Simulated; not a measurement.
# HCN on several surfaces: where does it stick?

Plane-wave DFT, PBE+D3(BJ), scalar-relativistic PAW potentials, cutoff 420 eV, no spin-orbit coupling; no spin polarisation. One HCN on the relaxed slab of each surface, relaxed from 2 to 3 starts; the lowest end is kept. E_ads counts from the clean slab and the free molecule, negative is bound, no zero-point or thermal terms.

| surface | area per molecule (Å²) | slab thickness (Å) |
| --- | --- | --- |
| Ta₂C (P-3m1)(001), top plane Ta | 33 | 7.4 |
| ZnO (P6_3mc)(100), top plane ZnO | 34 | 6.6 |
| ZrO₂ (Fm-3m)(110), top plane ZrO2 | 37 | 5.4 |

Task: Order the surfaces by binding, and say what becomes of the molecule.

Result:
```csv
surface,E_ads (eV),ends as,lowest atom over the slab (Å)
"Ta₂C (P-3m1)(001), top plane Ta",-4.26,one piece,1.27
"ZrO₂ (Fm-3m)(110), top plane ZrO2",-0.78,one piece,1.56
"ZnO (P6_3mc)(100), top plane ZnO",-0.51,one piece,2.28
```

Task: What does that mean for selective growth or etching at 600 K?

Result: Where it stays in one piece the residence time is τ = 10⁻¹³ s × exp(−E_ads/k_BT): Ta₂C (P-3m1)(001), top plane Ta 10^23 s, ZrO₂ (Fm-3m)(110), top plane ZrO2 10^-6 s, ZnO (P6_3mc)(100), top plane ZnO 10^-9 s. Times of over a second mean that it doesn't desorb within a process step: it stays, reacts or is displaced. The spread of 3.75 eV between the strongest and the weakest surface is 73 k_BT, which favours Ta₂C (P-3m1)(001), top plane Ta. Selectivity in a process also hangs on barriers, coverage, defects and the groups that really cover the surface; few starts were tried, so lower ends can exist.

Spin-orbit coupling, left out, matters for the members with heavy elements. Slabs are thin, meshes coarse (errors of a tenth or two of an eV), and their faces ideal or simply closed, not reconstructed as in a reactor.

Cost: about 190 core-minutes for the runs cited, on Intel Xeon 6975P-C (Granite Rapids), AMD EPYC 7R43 (Zen 3), Arm Neoverse V2 (shared hosts).